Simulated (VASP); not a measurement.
YSb:

```
CELL_PARAMETERS angstrom
0.00000 3.09500 3.09500
3.09500 0.00000 3.09500
3.09500 3.09500 0.00000
ATOMIC_POSITIONS crystal
Sb 0.00000 0.00000 0.00000
Y 0.50000 0.50000 0.50000
```

* Program: VASP 6.6.1
* Task: relaxation of cell and atoms
* Functional: revPBE
* Dispersion: D3(BJ)
* Potentials or basis: VASP PAW PBE potentials, release 64 (Sb, Y_sv)
* Cutoff: 600 eV
* k mesh: 8 × 8 × 8
* Occupations: fermi-dirac, width 0.05 eV
* Spin: no spin polarisation

At the start: pressure -2.7 GPa; volume 29.65 Å³/atom.

Task: Where does the relaxation end?

Result: Over 3 steps the energy falls by 11.2 meV/atom and the volume is 28.36 Å³/atom (-4.3 %); space group Fm-3m (No. 225, to 0.05 Å).

The path:
| step | energy change (eV) | largest force (eV/Å) | pressure (GPa) | volume (Å³) |
| --- | --- | --- | --- | --- |
| 1 | 0.0000 | 0.0000 | -2.68 | 59.29 |
| 2 | -0.0129 | 0.0000 | 1.97 | 55.13 |
| 3 | -0.0224 | 0.0000 | 0.00 | 56.72 |

Final structure:
```xyz
2
Lattice="0.0000 3.0495 3.0495 3.0495 0.0000 3.0495 3.0495 3.0495 0.0000" Properties=species:S:1:pos:R:3 pbc="T T T"
Sb    0.0000    0.0000    0.0000
Y     3.0495    3.0495    3.0495
```

Caveat: the PAW data sets were made with another functional, which shifts forces and pressure a little; pairwise dispersion overbinds metals, which lowers pressure and volume.

The revPBE+D3(BJ) cell relaxation behind this (2 atoms in its input) needed 92 s of wall time on one MPI rank of Intel Xeon Platinum 8488C (Sapphire Rapids). The command was `mpirun -np 1 vasp_std > vasp.out`. The host was shared with other jobs, which can slow a run.
